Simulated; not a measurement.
## BN with Be replacing B — gradients around a point defect

Defect: Be replacing B, cell charge -1, 36 atoms; a supercell of BN (space group P6_3/mmc) built from a COD entry, with the ions relaxed around the defect (PBE).

Space group P-6m2 (No. 187); a = 7.6200, c = 6.5980 Å, γ = 120.00°.

```csv
site,Wyckoff,site symmetry,x,y,z
Be,1a,-6m2,0.0000,0.0000,0.0000
B2,6l,m..,0.0027,0.3355,0.0000
B6,1c,-6m2,0.3333,0.6667,0.0000
B8,1e,-6m2,0.6667,0.3333,0.0000
B10,3k,mm2,0.1111,0.8889,0.5000
B12,3k,mm2,0.1110,0.5555,0.5000
B14,3k,mm2,0.4444,0.2222,0.5000
N19,1b,-6m2,0.0000,0.0000,0.5000
N20,6m,m..,0.0000,0.3334,0.5000
N24,1d,-6m2,0.3333,0.6667,0.5000
N26,1f,-6m2,0.6667,0.3333,0.5000
N28,3j,mm2,0.1179,0.8821,0.0000
N30,3j,mm2,0.1116,0.5558,0.0000
N32,3j,mm2,0.4446,0.2223,0.0000
```

One atom of each set is listed.

Computed with an electronic-structure code: DFT, PBE, plane waves and PAW (field gradients read without the response of the frozen cores, which leaves them typically 4 to 6 % off), scalar-relativistic, 420 eV cutoff, Γ-centred 4×4×4 k-points, Fermi–Dirac smearing 0.01 eV, cell charge -1.

V_zz is the principal component of the electric field gradient with the largest magnitude, η = (V_xx − V_yy)/V_zz and C_Q = eQV_zz/h.

Moments used: Q(9Be) = 52.88 mb; Q(14N) = 20.44 mb; Q(11B) = 40.59 mb.

(1) List the sites by distance from the defect with their parameters.

## Answers

(1) The run is not spin-polarised.

```csv
site,atoms alike,distance (Å),V_zz (10²¹ V/m²),η,C_Q (MHz)
Be,1,0.00,1.57,0.00,2.01
N28,3,1.56,-4.25,0.09,-2.10
B2,6,2.55,2.87,0.24,2.81
N32,3,2.93,-0.95,0.23,-0.469
N19,1,3.30,-1.21,0.00,-0.598
B10,3,3.61,2.83,0.01,2.78
B12,3,5.09,2.81,0.01,2.76
N24,1,5.50,-1.20,0.00,-0.592
```

The nearest sites are listed, then the nearest (where missing) and the farthest of each element: 8 of 14 sites, with |V_zz| up to 2.80 on the others.

In the pure host the sites of B and N aren't cubic and carry a gradient already, which isn't given here, so their values aren't the defect's effect alone.

The impurity has 3 N at 1.56 Å.

The defect repeats with the cell of 36 atoms, so it feels its images. N19, B10, B12 and N24 lie about as near to a second image as to the first, so V_zz and η there (zeros too) aren't those beside a lone defect. The relaxation keeps the site symmetry -6m2 of the start, so the impurity can't leave its site; a start off the site could end lower. A uniform background compensates the cell's charge.

The relaxation (5 steps) took 49 s of wall time (3.1 min of CPU time) and 1.2 GiB at its peak, on 4 threads of Arm Neoverse V1 (aarch64; 8 cores open to the job, memory cap 8.0 GiB, no GPU), a shared host with a load of 0.4 a core.
